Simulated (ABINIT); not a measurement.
Runs of ABINIT 10.8.3 (patched build) on NdN. The structure is cubic, space group Fm-3m (No. 225). Conventional cell: a = 5.132 Å, b = 5.132 Å, c = 5.132 Å, α = 90.00°, β = 90.00°, γ = 90.00°. Nd (site symmetry m-3m) has 6 N at 2.57 Å as nearest neighbours. Around N (site symmetry m-3m) lie 6 Nd at 2.57 Å. 

| level | potentials or basis | k mesh | mesh quality | gap on the mesh (eV) | moment (μB) |
| --- | --- | --- | --- | --- | --- |
| LDA | JTH PAW LDA v2.0 | 7 × 7 × 7 | not flagged | none | 2.98 |
| PBE | JTH PAW PBE v2.0 | 7 × 7 × 7 | not flagged | none | 2.97 |
| LDA | JTH PAW LDA v2.0 | 4 × 4 × 4 | coarse | none | 2.93 |
| PBEsol | JTH PAW PBE v2.0 | 4 × 4 × 4 | coarse | none | 2.91 |
| LDA | JTH PAW LDA v2.0 | 5 × 5 × 5 | coarse | none | 2.98 |
| PBEsol | JTH PAW PBE v2.0 | 7 × 7 × 7 | not flagged | none | 2.97 |
| PBEsol | JTH PAW PBE v2.0 | 5 × 5 × 5 | coarse | none | (a) |
| PBE | JTH PAW PBE v2.0 | 4 × 4 × 4 | coarse | none | 2.91 |
| PBE | JTH PAW PBE v2.0 | 5 × 5 × 5 | coarse | none | 2.96 |

Alike in all rows: task single point; spin collinear, ferromagnetic start; cell as given; cutoff (eV) 680; smearing fermi-dirac 0.05 eV.

**Question.** Fill in the values left out.

**Answer.** (a) 2.94.

Caveats: some runs use coarse meshes; the magnetic or orbital state may not be the lowest; spin-orbit coupling is left out, which moves the levels of the heavy elements; without U or exact exchange the f levels are misplaced, which can close gaps and shift moments and volumes.

A k mesh can miss the band edges, and the runs leave out spin-orbit coupling on Nd.

A gap of «none» marks a metal or a gap under the smearing width.

Wall time of the runs with 2 atoms in the input: LDA single point (3 runs), 18 to 49 s each; PBE single point (3 runs), 30 to 60 s each; PBEsol single point (3 runs), 38 to 71 s each. They ran on one thread of Arm Neoverse V2. Launch command: `abinit run.abi > log 2>&1`. This isn't a like-for-like benchmark. The hosts were shared with other jobs.
